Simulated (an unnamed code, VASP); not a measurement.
**InAs: VASP beside the unnamed code**

File INCAR:

```
PREC = Accurate
ENCUT = 520
EDIFF = 1E-6
ISMEAR = 0
SIGMA = 0.011
LREAL = False
LASPH = True
NELM = 60
ALGO = Fast
ISIF = 2
LWAVE = False
LCHARG = True
GGA = PE
LELF = True
LVHAR = True
```

KPOINTS

```
regular mesh
0
Gamma
  7 7 4
```

POSCAR

```
InAs
1.0
    4.3113997005      0.0000000000      0.0000000000
   -2.1556998503      3.7337816665      0.0000000000
    0.0000000000      0.0000000000      7.0887855800
In As
2 2
Direct
    0.3333333333      0.6666666667      0.0005881400
    0.6666666667      0.3333333333      0.5005881400
    0.3333333333      0.6666666667      0.3749118600
    0.6666666667      0.3333333333      0.8749118600
```

File input.yaml:

```yaml
crystal:
  lattice:
    - [4.3113997005, 0.0, 0.0]
    - [-2.1556998503, 3.7337816665, 0.0]
    - [0.0, 0.0, 7.08878558]
  atoms:
    - { symbol: In, position: [0.3333333333, 0.6666666667, 0.00058814] }
    - { symbol: In, position: [0.6666666667, 0.3333333333, 0.50058814] }
    - { symbol: As, position: [0.3333333333, 0.6666666667, 0.37491186] }
    - { symbol: As, position: [0.6666666667, 0.3333333333, 0.87491186] }
hamiltonian:
  xc: pbe
  pseudopotentials: { kind: paw }
kpoints:
  mp_grid: { grid: [7, 7, 4] }
scf:
  occupations: { method: gaussian, width: 0.011 }
output:
  forces: true
  stress: true
  eigenvalues: true
```

Measurements of this composition are mostly on another form, of space group No. 216.

Alike in both runs: task single point; functional PBE; k mesh 7 × 7 × 4; occupations gaussian, width 0.011 eV; no spin polarisation.

|  | VASP | unnamed code |
| --- | --- | --- |
| version | VASP 6.6.1 | unnamed code |
| potentials or method | VASP PAW PBE potentials, release 64 (In_d, As) | unnamed-code PAW |
| plane-wave cutoff (eV) | 520 | 420 |
| valence electrons in the cell | 36 | 56 |

```tsv
	VASP	unnamed code	unnamed code less VASP
gap on the k mesh at the Fermi level (eV)	none	none	-
pressure (GPa)	2.0	2.0	-0.08
rms of the force components (eV/Å)	0.006	0.006	0.0000
```

Atom by atom the forces differ by 0.000 eV/Å (rms over components). A gap of «none» marks a metal or a gap that the smearing closes. The two sets of potentials don't hold the same shells in valence.

Caveats: this crystal is a semiconductor, whose small gap the functional closes, so the metal is an error of the method.

How long it took:

|  | VASP | unnamed code |
| --- | --- | --- |
| wall time | not given | 6.7 s |
| run on | 1 core | 2 threads |
| processor | Intel Xeon Platinum 8488C (Sapphire Rapids) | Intel Xeon at 2.5 GHz (Skylake/Cascade Lake) |
| launch command | `mpirun -np 1 vasp_std > vasp.out` | `dft run input.yaml --threads 2 --pin off --max-ram 5632MiB --backend cpu --events-out ev --progress --plain --runs-dir out` |

Each time is that of a single run on a host shared with other jobs, which can slow it. A time includes anything else that the run computed. The unnamed code was a development build. These times show the scale of the cost.
